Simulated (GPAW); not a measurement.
A run of GPAW 26.7.0 is set up as follows.

run.py

```python
from ase.calculators.mixing import SumCalculator
from ase.filters import FrechetCellFilter
from ase.io import read, write
from ase.optimize import BFGS
from ase.units import GPa
from dftd3.ase import DFTD3
from gpaw import GPAW, PW

atoms = read('TiO2.cif')

calc = GPAW(mode=PW(800),
            xc='revPBE',
            kpts={'size': (4, 4, 6), 'gamma': True},
            occupations={'name': 'fermi-dirac', 'width': 0.05},
            nbands=43,
            convergence={'density': 1e-05, 'energy': 1e-05},
            maxiter=150,
            txt='gpaw.txt')
atoms.calc = SumCalculator([calc, DFTD3(method='revpbe', damping='d3bj')])
opt = BFGS(FrechetCellFilter(atoms, scalar_pressure=20 * GPa), trajectory='relax.traj', logfile='-')
done = opt.run(fmax=0.05, steps=100)
calc.write('gs.gpw')
write('result.traj', atoms)
print('Converged:', done)
print('Cell:', atoms.cell.cellpar().round(4))
print('Volume:', round(atoms.get_volume(), 4))
print(atoms.get_scaled_positions().round(5))
```

Contents of TiO2.cif:

```cif
data_TiO2
_cell_length_a 4.59983732
_cell_length_b 4.59983732
_cell_length_c 2.95921356
_cell_angle_alpha 90.00000000
_cell_angle_beta 90.00000000
_cell_angle_gamma 90.00000000
_space_group_name_H-M_alt 'P4_2/mnm'
_space_group_name_Hall '-P 4n 2n'
_space_group_IT_number 136
loop_
_space_group_symop_operation_xyz
'x,y,z'
'-x,-y,-z'
'-y+1/2,x+1/2,z+1/2'
'y+1/2,-x+1/2,-z+1/2'
'-x,-y,z'
'x,y,-z'
'y+1/2,-x+1/2,z+1/2'
'-y+1/2,x+1/2,-z+1/2'
'x+1/2,-y+1/2,-z+1/2'
'-x+1/2,y+1/2,z+1/2'
'-y,-x,-z'
'y,x,z'
'-x+1/2,y+1/2,-z+1/2'
'x+1/2,-y+1/2,z+1/2'
'y,x,-z'
'-y,-x,z'
loop_
_atom_site_label
_atom_site_type_symbol
_atom_site_symmetry_multiplicity
_atom_site_Wyckoff_symbol
_atom_site_fract_x
_atom_site_fract_y
_atom_site_fract_z
_atom_site_occupancy
Ti1 Ti 2 b 0.0000000000 0.0000000000 0.5000000000 1
O1 O 4 g 0.3043213200 0.3043213200 0.5000000000 1
```

Potentials or basis: the program's PAW data sets (release 1.2.1) made for this functional, pw.

Command:

```bash
$ OMP_NUM_THREADS=1 python run.py
```

Q: Predict the dispersion energy per atom.

A: -0.520 eV.

Q: Estimate the space group after relaxing (to 0.05 Å).

A: P4_2/mnm (No. 136).

Q: What does it give for the relaxed volume?

A: 9.72 Å³/atom.

Q: What does it give for the relaxed cell?

A: a = 4.472 Å, b = 4.472 Å, c = 2.916 Å, α = 90.00°, β = 90.00°, γ = 90.00°.

The path:
```csv
step,energy change (eV),largest force (eV/Å),pressure (GPa),volume (Å³)
1,0.0000,0.0711,1.40,62.61
2,0.0089,0.0912,3.48,62.07
3,0.3072,0.1315,21.63,58.15
4,0.2718,0.0803,20.10,58.41
5,0.2646,0.0231,19.72,58.46
6,0.2663,0.0541,19.65,58.44
7,0.2708,0.0817,19.78,58.40
8,0.2786,0.0936,20.05,58.33
9,0.2815,0.0615,20.16,58.30
10,0.2788,0.0163,20.09,58.32
```

Caveat: the k mesh is coarse; the real-space grid changes only in steps as the cell moves.

Run time: the revPBE+D3(BJ) cell relaxation behind this (6 atoms in its input) needed 5 min on one thread of AMD EPYC 7R13 (Zen 3). The host was shared with other jobs, which can slow a run.
